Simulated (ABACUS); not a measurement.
# Fe2O3 (Hematite) (R-3c) in ABACUS: equation of state, part 2 of 2

ABACUS 3.10.1. The steps go on from the part before.

**3. Equation of state, PBE, collinear spin, ferromagnetic start, 9.69 Å³/atom (volume scaled by 0.96)**

Contents of INPUT:

```
INPUT_PARAMETERS
suffix              Fe2O3
calculation         scf
basis_type          pw
pseudo_dir          ./
symmetry            1
dft_functional      pbe
ecutwfc             90
pseudo_rcut         10
nspin               2
nbands              66
ks_solver           dav
smearing_method     fd
smearing_sigma      0.00367493
scf_thr             1e-08
scf_nmax            100
mixing_type         broyden
mixing_beta         0.4
cal_force           1
cal_stress          1
kpar                4
```

Contents of STRU:

```
ATOMIC_SPECIES
Fe 55.8450 Fe.upf
O 15.9990 O.upf

LATTICE_CONSTANT
1.8897261246

LATTICE_VECTORS
2.4849552861 1.4346896034 4.5286230251
-2.4849552861 1.4346896034 4.5286230251
0.0000000000 -2.8693792067 4.5286230251

ATOMIC_POSITIONS
Direct

Fe
0.0
4
0.3553000000 0.3553000000 0.3553000000 1 1 1 mag 3
0.1447000000 0.1447000000 0.1447000000 1 1 1 mag 3
0.6447000000 0.6447000000 0.6447000000 1 1 1 mag 3
0.8553000000 0.8553000000 0.8553000000 1 1 1 mag 3

O
0.0
6
0.5559000000 0.2500000000 0.9441000000 1 1 1 mag 0
0.2500000000 0.9441000000 0.5559000000 1 1 1 mag 0
0.9441000000 0.5559000000 0.2500000000 1 1 1 mag 0
0.4441000000 0.7500000000 0.0559000000 1 1 1 mag 0
0.7500000000 0.0559000000 0.4441000000 1 1 1 mag 0
0.0559000000 0.4441000000 0.7500000000 1 1 1 mag 0
```

Contents of KPT:

```
K_POINTS
0
Gamma
7 7 7 0 0 0
```

Potentials or basis: PseudoDojo NC SR 0.4.1 PBE standard, plane waves.

Command:

```
$ OMP_NUM_THREADS=1 mpirun -np 4 abacus > log
```

running log:

```text
ABACUS v3.10.1

               Atomic-orbital Based Ab-initio Computation at UStc

 ------------------------------------------------------------------------------------

 READING GENERAL INFORMATION
                           global_out_dir = OUT.Fe2O3/
                           global_in_card = INPUT
                               pseudo_dir = ./
[... 8 lines left out ...]

 READING ATOM TYPE 1
                               atom label = Fe
                      L=0, number of zeta = 1
                      L=1, number of zeta = 1
                      L=2, number of zeta = 1
             number of atom for this type = 4
               magnetization of element 1 = 3

 READING ATOM TYPE 2
                               atom label = O
                      L=0, number of zeta = 1
                      L=1, number of zeta = 1
                      L=2, number of zeta = 1
             number of atom for this type = 6
               magnetization of element 2 = 0

                        TOTAL ATOM NUMBER = 10
DIRECT COORDINATES
    atom                   x                   y                   z     mag                  vx                  vy                  vz
[... 461 lines left out ...]
 E_Fermi        0.9065039358         12.3336187866
----------------------------------------------------------

 charge density convergence is achieved
 final etot is -16340.95583 eV
 EFERMI = 12.333618787 eV

 STATE ENERGY(eV) AND OCCUPATIONS    NSPIN == 2
SPIN UP :
 1/11 kpoint (Cartesian) = 0.0000 0.0000 0.0000 (9415 pws)
       1       -77.8701     0.00291545
       2       -77.8668     0.00291545
       3       -77.8649     0.00291545
       4       -77.8622     0.00291545
       5       -44.0266     0.00291545
       6       -44.0266     0.00291545
[... 398 lines left out ...]
      65        22.1886    8.79524e-88
      66        23.1006        0.00000

[... levels at 16 further k points ...]

------------------------------------------------------------------------------------------
 TOTAL-FORCE (eV/Angstrom)
------------------------------------------------------------------------------------------
                       Fe1         0.0000000000         0.0000000000        -0.8450683571
                       Fe2         0.0000000000         0.0000000000         0.8450683571
                       Fe3         0.0000000000         0.0000000000         0.8450683571
                       Fe4         0.0000000000         0.0000000000        -0.8450683571
                        O1         0.0291743275         0.0505314175         0.0000000000
                        O2         0.0291743275        -0.0505314175         0.0000000000
                        O3        -0.0583486550         0.0000000000         0.0000000000
                        O4        -0.0291743275        -0.0505314175         0.0000000000
                        O5        -0.0291743275         0.0505314175         0.0000000000
                        O6         0.0583486550         0.0000000000         0.0000000000
------------------------------------------------------------------------------------------

----------------------------------------------------------------
 TOTAL-STRESS (KBAR)
----------------------------------------------------------------
        79.1791843426         0.0000000000         0.0000000000
         0.0000000000        79.1791843412        -0.0000000006
         0.0000000000        -0.0000000006        55.6073871747
----------------------------------------------------------------
 TOTAL-PRESSURE: 71.321919 KBAR

 --------------------------------------------
 !FINAL_ETOT_IS -16340.9558299893033109 eV
 --------------------------------------------
```

What came out:

* Free energy: -16340.9558 eV
* Pressure: 7.1 GPa
* Largest force: 0.845 eV/Å
* Band gap on the k mesh: none (metal or under the smearing width)
* Net moment: 15.29 μB per cell
* Absolute moment: 15.30 μB per cell

Caveat: semilocal functionals often make such compounds metallic where correlation or magnetic order opens a gap, which also shifts bond lengths; only a ferromagnetic start was run, and an antiferromagnetic order may lie lower in energy.

**4. Equation of state, PBE, collinear spin, ferromagnetic start, 9.89 Å³/atom (volume scaled by 0.98)**

INPUT is that of step 3.

Changes to STRU since step 3:

```diff
@@ -8,5 +8,5 @@
 LATTICE_VECTORS
-2.4849552861 1.4346896034 4.5286230251
--2.4849552861 1.4346896034 4.5286230251
-0.0000000000 -2.8693792067 4.5286230251
+2.5020934503 1.4445843271 4.5598558950
+-2.5020934503 1.4445843271 4.5598558950
+0.0000000000 -2.8891686542 4.5598558950
```

KPT is that of step 3.

Command:

```
$ OMP_NUM_THREADS=1 mpirun -np 4 abacus > log
```

The run converged. Its results:

```
Free energy            : -16341.0303 eV
Pressure               : 4.5 GPa
Largest force          : 0.689 eV/Å
Band gap on the k mesh : none (metal or under the smearing width)
Net moment             : 16.03 μB per cell
Absolute moment        : 16.04 μB per cell
```

Caveat: semilocal functionals often make such compounds metallic where correlation or magnetic order opens a gap, which also shifts bond lengths; only a ferromagnetic start was run, and an antiferromagnetic order may lie lower in energy.

**5. Equation of state, PBE, collinear spin, ferromagnetic start, 10.09 Å³/atom**

INPUT is that of step 4.

Changes to STRU since step 4:

```diff
@@ -8,5 +8,5 @@
 LATTICE_VECTORS
-2.5020934503 1.4445843271 4.5598558950
--2.5020934503 1.4445843271 4.5598558950
-0.0000000000 -2.8891686542 4.5598558950
+2.5190000000 1.4543453281 4.5906666667
+-2.5190000000 1.4543453281 4.5906666667
+0.0000000000 -2.9086906562 4.5906666667
```

KPT is that of step 4.

Command:

```
$ OMP_NUM_THREADS=1 mpirun -np 4 abacus > log
```

It converged, with:

| Item | Value |
| --- | --- |
| Free energy | -16341.0717 eV |
| Pressure | 2.0 GPa |
| Largest force | 0.544 eV/Å |
| Band gap on the k mesh | none (metal or under the smearing width) |
| Net moment | 16.67 μB per cell |
| Absolute moment | 16.67 μB per cell |

Caveat: semilocal functionals often make such compounds metallic where correlation or magnetic order opens a gap, which also shifts bond lengths; only a ferromagnetic start was run, and an antiferromagnetic order may lie lower in energy.

**6. Equation of state, PBE, collinear spin, ferromagnetic start, 10.29 Å³/atom (volume scaled by 1.02)**

INPUT is that of step 5.

Changes to STRU since step 5:

```diff
@@ -8,5 +8,5 @@
 LATTICE_VECTORS
-2.5190000000 1.4543453281 4.5906666667
--2.5190000000 1.4543453281 4.5906666667
-0.0000000000 -2.9086906562 4.5906666667
+2.5356826054 1.4639770348 4.6210693187
+-2.5356826054 1.4639770348 4.6210693187
+0.0000000000 -2.9279540696 4.6210693187
```

KPT is that of step 5.

Potentials or basis: PseudoDojo NC SR 0.4.1 PBE standard, plane waves.

Command:

```
$ OMP_NUM_THREADS=1 mpirun -np 4 abacus > log
```

Results (log left out):

```
Free energy            : -16341.0827 eV
Pressure               : -0.3 GPa
Largest force          : 0.400 eV/Å
Band gap on the k mesh : none (metal or under the smearing width)
Net moment             : 17.29 μB per cell
Absolute moment        : 17.30 μB per cell
```

Caveat: semilocal functionals often make such compounds metallic where correlation or magnetic order opens a gap, which also shifts bond lengths; only a ferromagnetic start was run, and an antiferromagnetic order may lie lower in energy.

**7. Equation of state, PBE, collinear spin, ferromagnetic start, 10.49 Å³/atom (volume scaled by 1.04)**

INPUT is that of step 6.

Changes to STRU since step 6:

```diff
@@ -8,5 +8,5 @@
 LATTICE_VECTORS
-2.5356826054 1.4639770348 4.6210693187
--2.5356826054 1.4639770348 4.6210693187
-0.0000000000 -2.9279540696 4.6210693187
+2.5521485382 1.4734836456 4.6510771032
+-2.5521485382 1.4734836456 4.6510771032
+0.0000000000 -2.9469672911 4.6510771032
```

KPT is that of step 6.

Command:

```
$ OMP_NUM_THREADS=1 mpirun -np 4 abacus > log
```

Results (log left out):

| Quantity | Value |
| --- | --- |
| Free energy | -16341.0661 eV |
| Pressure | -2.4 GPa |
| Largest force | 0.273 eV/Å |
| Band gap on the k mesh | none (metal or under the smearing width) |
| Net moment | 17.88 μB per cell |
| Absolute moment | 17.89 μB per cell |

Caveat: semilocal functionals often make such compounds metallic where correlation or magnetic order opens a gap, which also shifts bond lengths; only a ferromagnetic start was run, and an antiferromagnetic order may lie lower in energy.

**8. Equation of state, PBE, collinear spin, ferromagnetic start**

No new run: the results of the series are fitted here.

Results:

| Item | Value |
| --- | --- |
| Equilibrium volume | 10.27 Å³/atom (rough: see the caveat) |
| Bulk modulus at fixed shape and positions | 119 GPa (rough) |

Energy against volume, from the lowest point:
| volume (Å³/atom) | energy (meV/atom) |
| --- | --- |
| 9.485 | 23.00 |
| 9.687 | 12.69 |
| 9.889 | 5.24 |
| 10.091 | 1.10 |
| 10.293 | 0.00 |
| 10.494 | 1.66 |

Caveat: the fit is doubtful: noisy points or a state that changes with volume; the cell was scaled at fixed shape and fractional positions, which overstates the stiffness of a crystal with free parameters, most of all of layers and chains.
